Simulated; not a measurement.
## Energy ranking of SnO structures

Theory: DFT PBE, scalar-relativistic, plane waves, PAW. All cells share a 420 eV cutoff and Γ-centred k meshes spaced at most about 0.3 Å⁻¹ (about 0.25 or finer for metals, 2π included). No spin polarisation.

Formation energies are uncorrected and refer to the elements' standard structures at the same level (O₂ as a molecule). The references include grey tin.

All energies are static (0 K, no zero-point motion). Larger cells and other orderings weren't all tried, so the list isn't exhaustive. Weakly bound directions are ill-defined at this level, which has no dispersion term (P4/nmm, P6_3mc, Pmma, P6_3/mmc at 28.7 Å³/atom), and this can change margins and order among such cells. Kohn–Sham gaps at this level usually fall short of measured ones. The zero gap of P-6m2, Pmma, F-43m, P6_3/mmc at 16.2 Å³/atom, P6_3/mmc at 16.8 Å³/atom and others may come from the functional, which often closes small gaps.

Invented guesses and database cells were relaxed alike, and ends that match in structure were merged. ΔE counts from the first row. Coordination counts O atoms around Sn (those within 1.25 times the shortest such distance or 1.15 times the sum of covalent radii, 1.27 where that leaves under three; the shortest distance is added where it exceeds 1.18 times the sum of covalent radii). The ends were matched against large subsets of the Crystallography Open Database and the Materials Project, so a missing match doesn't prove that a structure is unreported.

| # | reached from | type and space group | atoms | Å³/atom | coordination | ΔE (meV/atom) | gap on mesh (eV) | in databases | checks |
| --- | --- | --- | --- | --- | --- | --- | --- | --- | --- |
| 1 | a cell as deposited in COD | litharge, P4/nmm (No. 129) | 4 | 19.0 | Sn 4 | 0 | 0.50 | COD | phonons real on a 2×2×1 q mesh, imaginary between its points (to 49i cm⁻¹, which can come from the interpolation) |
| 2 | close-packed anion layers stacked AB | P6_3mc (No. 186) | 4 | 22.5 | Sn 3 | 312 | 1.49 | no match | - |
| 3 | random cell | P-6m2 (No. 187) | 2 | 19.0 | Sn 3 | 397 | 0.00 | no match | - |
| 4 | AuCd (B19) type (Pmma) | Pmma (No. 51) | 4 | 18.7 | Sn 2 | 408 | 0.00 | no match | - |
| 5 | BeSe type (F-43m) | zinc blende, F-43m (No. 216) | 2 | 20.6 | Sn 4 | 460 | 0.00 | no match | - |
| 6 | close-packed anion layers stacked AA | anti-nickel arsenide, P6_3/mmc (No. 194) | 4 | 16.2 | Sn 6 from 2.5 Å | 490 | 0.00 | no match | - |
| 7 | close-packed anion layers stacked AB | nickel arsenide, P6_3/mmc (No. 194) | 4 | 16.8 | Sn 6 from 2.6 Å | 528 | 0.00 | no match | - |
| 8 | random cell | P6_3/mmc (No. 194) | 4 | 28.7 | Sn 3 | 630 | 0.12 | no match | - |
| 9 | random cell | P6/mmm (No. 191) | 2 | 20.4 | Sn 2 | 737 | 0.00 | no match | - |
| 10 | GaIr type (Pm-3m) | caesium chloride, Pm-3m (No. 221) | 2 | 15.4 | Sn 8 from 2.7 Å | 771 | 0.00 | no match | - |

The lowest: Space group P4/nmm (No. 129), tetragonal, a = 3.868 Å, c = 5.070 Å. Around Sn lie 4 O at 2.25 Å; around O lie 4 Sn at 2.25 Å and 4 O at 2.73 Å. Its energy over the elements is −1.261 eV/atom. It is a structure that the Crystallography Open Database (COD) lists.

```yaml
crystal:
  lattice:
    - [3.86776, 0.00000, 0.00000]
    - [0.00000, 3.86776, 0.00000]
    - [0.00000, 0.00000, 5.06998]
  atoms:
    - { symbol: Sn, position: [0.00000, 0.50000, 0.22871] }
    - { symbol: Sn, position: [0.50000, 0.00000, 0.77129] }
    - { symbol: O, position: [0.00000, 0.00000, 0.00000] }
    - { symbol: O, position: [0.50000, 0.50000, 0.00000] }
```

The second: Space group P6_3mc (No. 186), hexagonal, a = 3.360 Å, c = 9.216 Å. Sn is surrounded by 3 O at 2.20 Å; O has 3 Sn at 2.20 Å. Counting O atoms around Sn, the first has Sn 4 and the second has Sn 3. Shaken at random and relaxed again, row 1 came back. Cells without such a test can be saddle points. Some types were kept out of the candidates beforehand, so the set may lack a known form.
